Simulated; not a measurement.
The system is Te3As2 (Kalgoorlieite).

```xyz
10
Lattice="7.1787 -2.0099 0.0000 7.1787 2.0099 0.0000 -0.8812 0.0000 9.8597" Properties=species:S:1:pos:R:3 pbc="T T T"
Te    8.1320    0.0000    9.5097
Te    5.3441    0.0000    0.3500
Te    2.6092    0.0000    6.5173
Te   10.8670    0.0000    3.3424
Te   13.3139    0.0000    7.0319
Te    0.1622    0.0000    2.8278
As    5.0590    0.0000    5.5155
As    8.4171    0.0000    4.3442
As   10.6914    0.0000    8.4715
As    2.7847    0.0000    1.3882
```

* Program: an electronic-structure code
* Task: relaxation of cell and atoms
* Functional: PBE
* Potentials or basis: built-in PAW
* Cutoff: 420 eV (not typed: the program's choice for these potentials)
* k mesh: 5 × 5 × 3
* Occupations: fermi-dirac, width 0.05 eV
* Spin: no spin polarisation

At the start: volume 28.45 Å³/atom.

**Question.** How do energy, volume and symmetry change on relaxing?

**Answer.** It ends after 7 steps and the volume is 30.67 Å³/atom (+7.8 %); space group C2/m (No. 12, to 0.05 Å).

The path:
| step | energy change (eV) | largest force (eV/Å) | volume (Å³) |
| --- | --- | --- | --- |
| 1 | 0.0000 | 0.2331 | 284.53 |
| 2 | -0.0509 | 0.2303 | 315.48 |
| 3 | -0.1068 | 0.0701 | 306.46 |
| 4 | -0.1092 | 0.0288 | 305.47 |
| 5 | -0.1100 | 0.0123 | 306.05 |
| 6 | -0.1103 | 0.0069 | 306.69 |
| 7 | -0.1136 | 0.0068 | 306.69 |

Final structure:
```yaml
crystal:
  lattice:
    - [7.48107, -2.03387, -0.04746]
    - [7.48107, 2.03387, -0.04746]
    - [-0.98348, 0.00000, 10.08432]
  atoms:
    - { symbol: Te, position: [0.62996, 0.62996, 0.96818] }
    - { symbol: Te, position: [0.37004, 0.37004, 0.03182] }
    - { symbol: Te, position: [0.21750, 0.21750, 0.66345] }
    - { symbol: Te, position: [0.78250, 0.78250, 0.33655] }
    - { symbol: Te, position: [0.95812, 0.95812, 0.71321] }
    - { symbol: Te, position: [0.04188, 0.04188, 0.28679] }
    - { symbol: As, position: [0.37458, 0.37458, 0.56094] }
    - { symbol: As, position: [0.62542, 0.62542, 0.43906] }
    - { symbol: As, position: [0.79458, 0.79458, 0.85929] }
    - { symbol: As, position: [0.20542, 0.20542, 0.14071] }
```

Caveat: the plane-wave basis is chosen anew once the cell has moved, so the energies of steps on either side of that aren't comparable.

The PBE cell relaxation behind this (10 atoms in its input) took 1.7 min of wall time on 4 threads of Arm Neoverse V1, with a peak memory of 1.3 GiB. The command was `dft run input.yaml --threads 4 --pin off --max-ram 11264MiB --backend cpu --events-out ev --progress --plain --runs-dir out`. The host was shared with other jobs. The program was a development build.
